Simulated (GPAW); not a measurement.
**ZnS (Wurtzite-2H): relaxation of cell and atoms with revPBE+D4**

The system is ZnS (Wurtzite-2H).

```xyz
4
Lattice="3.8110 0.0000 0.0000 -1.9055 3.3004 0.0000 0.0000 0.0000 6.2340" Properties=species:S:1:pos:R:3 pbc="T T T"
Zn    1.9055    1.1001    3.1170
Zn    0.0000    2.2003    0.0000
S     1.9055    1.1001    5.5171
S     0.0000    2.2003    2.4001
```

| Quantity | Value |
| --- | --- |
| Program | GPAW 26.7.0 |
| Task | relaxation of cell and atoms |
| Functional | revPBE |
| Dispersion | D4 |
| Potentials or basis | the program's PAW data sets (release 1.2.1) made for this functional |
| Cutoff | 600 eV |
| Basis | pw |
| k mesh | 8 × 8 × 5 |
| Occupations | fermi-dirac, width 0.05 eV |
| Spin | no spin polarisation |
| Maxiter | 150 |
| Optimizer | LBFGS |
| Fmax | 0.02 eV/Å |
| Max steps | 100 |
| Convergence | density=1e-05 forces=0.0001 |

```
Relaxed volume                         : 19.30 Å³/atom
Relaxed cell                           : a = 3.786 Å, b = 3.786 Å, c = 6.221 Å, α = 90.00°, β = 90.00°, γ = 120.00°
Space group after relaxing (to 0.05 Å) : P6_3mc (No. 186)
Energy gained by relaxing              : 6.7 meV/atom
Ionic steps                            : 8
Pressure after relaxing                : 0.0 GPa
Band gap on the k mesh                 : 2.39 eV, direct
Dispersion energy per atom             : -0.569 eV
```

Step by step:
```tsv
step	energy change (eV)	largest force (eV/Å)	pressure (GPa)	volume (Å³)
1	0.0000	0.3387	-0.94	78.41
2	-0.0073	0.2897	-0.90	78.31
3	-0.0239	0.0727	-0.41	77.67
4	-0.0250	0.0083	-0.48	77.74
5	-0.0252	0.0087	-0.42	77.68
6	-0.0264	0.0116	0.17	77.07
7	-0.0264	0.0110	0.16	77.07
8	-0.0269	0.0008	0.01	77.21
```

Final structure:
```
Zn S
1.0
     3.78561    0.00000    0.00000
    -1.89280    3.27843    0.00000
     0.00000    0.00000    6.22128
Zn S
2 2
Direct
  0.66667 0.33333 0.50567
  0.33333 0.66667 0.00567
  0.66667 0.33333 0.87933
  0.33333 0.66667 0.37933
```

Levels at points of the mesh, in eV from the valence-band top:
| k point | band 15 | band 16 | band 17 | band 18 | band 19 | band 20 | band 21 | band 22 |
| --- | --- | --- | --- | --- | --- | --- | --- | --- |
| (0.00, 0.00, 0.00) | -0.91 | -0.09 | 0.00 | 0.00 | 2.39 | 3.24 | 6.33 | 6.33 |
| (0.50, 0.00, 0.00) | -3.34 | -2.28 | -1.73 | -0.90 | 3.74 | 4.36 | 5.16 | 6.91 |
| (0.50, 0.50, 0.00) | -3.34 | -2.28 | -1.73 | -0.90 | 3.74 | 4.36 | 5.16 | 6.91 |

Wall time 13 min on 1 thread of Arm Neoverse V2, on a shared host, peak memory 0.63 GiB.

Caveat: the real-space grid changes only in steps as the cell moves. As with any semilocal functional, this revPBE gap is likely too small.
